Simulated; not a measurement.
A (100) slab of BaTiO3 (Pm-3m (No. 221)), 6 planes, outer planes TiO2 (top) and BaO (bottom), with 15 atoms (Ba3Ti3O9) in a surface cell of A = 15.760 Å², as cut from the bulk:

```
CELL_PARAMETERS angstrom
3.96987 0.00000 0.00000
0.00000 3.96987 0.00000
0.00000 0.00000 24.92467
ATOMIC_POSITIONS crystal
Ba 0.50000 0.50000 0.30091
O 0.00000 0.00000 0.30091
Ti 0.00000 0.00000 0.38054
O 0.50000 0.00000 0.38054
O 0.00000 0.50000 0.38054
Ba 0.50000 0.50000 0.46018
O 0.00000 0.00000 0.46018
Ti 0.00000 0.00000 0.53982
O 0.50000 0.00000 0.53982
O 0.00000 0.50000 0.53982
Ba 0.50000 0.50000 0.61946
O 0.00000 0.00000 0.61946
Ti 0.00000 0.00000 0.69909
O 0.50000 0.00000 0.69909
O 0.00000 0.50000 0.69909
```

Method: DFT PBEsol, scalar-relativistic, plane waves, PAW. Cutoff 420 eV; k points 7×7×1 on the computed 15-atom cell (Γ-centred); Gaussian smearing, width 0.05 eV; no spin polarisation. The cell repeats along c with a dipole correction in the vacuum.

Against the same 15 atoms in the bulk, the slab as cut lies 2.379 eV higher and the relaxed slab 2.089 eV higher.

(1) Work out the surface energy before and after relaxation.

(2) What is the ideal work of this cut, per area?

Answers

(1) The slab has two faces, so γ = (E_slab − N·E_bulk)/(2A), the mean of both. As cut: 2.379/(2 × 15.760) = 0.0755 eV/Å², and 1 eV/Å² = 16.02 J/m², so γ = 1.21 J/m². Relaxed: 2.089/(2 × 15.760) = 0.0663 eV/Å² = 1.06 J/m². Relaxation recovers 12 % of the cost of cutting.

(2) Griffith's ideal work is 2γ: 2.42 J/m² if the new faces stay rigid, 2.12 J/m² if they relax. One thickness was run, 6 planes, so γ can still shift with it.

Wall-clock times, where recorded: PBEsol single point (2 runs, 5 to 15 atoms), 8.6 to 34 s each on 1 to 2 threads; PBEsol cell relaxation (5 atoms), 26 s on one thread; PBEsol relaxation (15 atoms), 3 min on 2 threads. They ran on Arm Neoverse V1. Launch command of the longest: `dft run input.yaml --threads 2 --pin off --max-ram 5120MiB --backend cpu --events-out ev --progress --plain --runs-dir out`. Each time covers all that its run computed. The hosts were shared, and the program was a development build.
